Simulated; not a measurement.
CaAu5 (F-43m): electronic heat capacity and spin susceptibility from the density of states

Computed with DFT PBE, scalar-relativistic, plane waves, PAW.

Plane waves to 420 eV, a k mesh through Γ of 8×8×8 on the computed 6-atom cell and Gaussian smearing (0.10 eV); no spin polarisation.

Relaxed cell: F-43m, a = 7.864 Å, b = 7.864 Å, c = 7.864 Å, α = 90.00°, β = 90.00°, γ = 90.00°, 6 atoms in the primitive cell. Whether it is the stable form of this composition wasn't checked.

The density of states at the Fermi level is 1.536 states/eV in the cell of 6 atoms (1 formula unit; both spins, tetrahedra on a 12×12×12 mesh).

Question: What Sommerfeld coefficient and Pauli susceptibility does this give?

Answer: Per formula unit N(E_F) = 1.536 states/eV. γ = (π²/3) k_B² N(E_F) N_A = 2.357 mJ/(mol K²) per state/eV, so γ = 3.6 mJ/(mol K²), a mole of formula units. χ_P = μ_B² N(E_F) N_A = 3.23×10⁻⁵ emu/mol per state/eV gives 5.0×10⁻⁵ emu/mol. This is the bare band result: a measured γ of the same phase is as a rule larger by a factor 1 + λ from phonons and spin fluctuations, the spin part of χ is larger by the Stoner factor, and a measured χ also holds orbital and core terms. N(E_F) at one energy is sensitive to the mesh where the density of states has sharp peaks.

Spin-orbit coupling is left out, which matters for the bands of heavy elements.

Timing: a run of the PBE single point behind this (6 atoms in its input) took 2.5 min of wall time on one thread of Arm Neoverse V1. The command was `dft run input.yaml --threads 1 --pin off --max-ram 2560MiB --backend cpu --events-out ev --progress --plain --runs-dir out`. The host was shared, and the program was a development build.
